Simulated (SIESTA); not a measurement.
LaBiO3:

```
CELL_PARAMETERS angstrom
3.13581 1.81046 5.12103
-3.13581 1.81046 5.12103
0.00000 -3.62092 5.12103
ATOMIC_POSITIONS crystal
Bi 0.49948 0.49948 0.49948
Bi 0.99948 0.99948 0.99948
La 0.21973 0.21973 0.21973
La 0.71973 0.71973 0.71973
O 0.59623 0.32739 0.87546
O 0.09623 0.37546 0.82739
O 0.82739 0.09623 0.37546
O 0.32739 0.87546 0.59623
O 0.87546 0.59623 0.32739
O 0.37546 0.82739 0.09623
```

The cell comes from a database or a generator and needn't be the stable form of this composition.

```yaml
Program: SIESTA 5.4.2
Task: single point
Functional: PBEsol
Potentials_or_basis: PseudoDojo 0.4 standard (PBEsol files)
Basis: DZP (energy shift 0.003 Ry; two zetas on semicore shells)
Grid_cutoff: 800 Ry
Energy_shift: 0.003 Ry
k_mesh: 5 × 5 × 5
Occupations: fermi-dirac, width 0.05 eV
Spin: no spin polarisation
```

On this cell: pressure 0.8 GPa; largest force 0.344 eV/Å; band gap on the k mesh 2.98 eV, indirect (least direct gap 3.19 eV).

The same run follows on a disturbed copy (atoms moved at random, drawn with an rms of 0.05 Å):

```xyz
10
Lattice="3.1358 1.8105 5.1210 -3.1358 1.8105 5.1210 0.0000 -3.6209 5.1210" Properties=species:S:1:pos:R:3 pbc="T T T"
Bi    0.0210    0.0254    7.7162
Bi    0.0232    0.0030   15.3511
La    0.0064    0.0468    3.3698
La   -0.0066   -0.0364   11.0943
O     0.8703   -1.5099    9.2408
O    -0.8570   -2.1481    6.6301
O     2.2944    0.3042    6.6233
O    -1.7383   -0.0144    9.2204
O     0.8595    1.5031    9.1715
O    -1.4659    1.8002    6.6374
```

Problem. What changes?

Solution. The energy moves by +6.4 meV/atom; pressure 1.0 GPa; largest force 0.782 eV/Å; band gap on the k mesh 2.93 eV, indirect (least direct gap 3.14 eV).

Forces on the atoms (eV/Å):
```
Bi  -0.149 -0.301 -0.707
Bi  -0.397 -0.046 -0.548
La  -0.051 -0.626  0.268
La   0.048  0.323  0.051
O    0.011  0.494 -0.047
O    0.113  0.181  0.159
O   -0.234  0.042  0.230
O    0.225  0.047 -0.009
O   -0.098  0.014  0.298
O    0.531 -0.128  0.306
```

Stress tensor (GPa, compression positive):
```
0.99 0.60 0.34
0.60 0.91 0.70
0.34 0.70 1.23
```

Caveats: spin-orbit coupling is left out, which as a rule narrows the gap of such compounds by several tenths of an eV; an odd mesh through Γ misses points on the zone boundary, where band edges often lie; the basis of atomic orbitals isn't converged, which shifts pressures, moduli and gaps.

Cost: two timed runs behind this (PBEsol single point; inputs of 10 atoms) needed 2.5 min of wall time each, on one thread of Intel Xeon 6975P-C (Granite Rapids). Launch command: `siesta < LaBiO3.fdf > LaBiO3.out 2>&1`. The hosts were shared with other jobs, which can slow a run.
